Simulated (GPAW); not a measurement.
MgBr2:

```
Br Mg
1.0
     3.81000    0.00000    0.00000
    -1.90500    3.29956    0.00000
     0.00000    0.00000    6.26000
Br Mg
2 1
Direct
  0.66667 0.33333 0.75000
  0.33333 0.66667 0.25000
  0.00000 0.00000 0.00000
```

Base run:

- Program: GPAW 26.7.0
- Functional: r2SCAN
- Potentials or basis: GPAW PAW data sets (gpaw-data 1.2.1)
- Cutoff: 800 eV
- Basis: pw
- k mesh: 7 × 7 × 4
- Occupations: fermi-dirac, width 0.05 eV
- Spin: no spin polarisation

Its results: band gap on the k mesh 5.12 eV, direct; pressure -0.2 GPa; largest force 0.429 eV/Å.

Problem. The run is repeated on the same cell with these changes: functional from r2SCAN to PBEsol; potentials or basis from GPAW PAW data sets (gpaw-data 1.2.1) to PAW data sets generated in the run's folder for this functional. What comes out?

Solution. Band gap on the k mesh 4.13 eV, direct; pressure -0.9 GPa; largest force 0.398 eV/Å.

Caveats: the cell's inner coordinates are idealised or old, which leaves forces on the atoms; the PAW data sets were made with another functional, which shifts forces and pressure a little (some runs); this functional lacks dispersion, which binds the layers, so the pressure and a relaxed spacing across them are unreliable (some runs).

Not every run made on this cell is shown here.

Wall time of the runs with 3 atoms in the input: PBEsol band structure, 53 s on one thread of Intel Xeon 6975P-C (Granite Rapids); r2SCAN band structure, 5.8 min on one thread of Arm Neoverse V2. The times give a sense of scale, and aren't a controlled comparison. The hosts were shared with other jobs, which can slow a run.
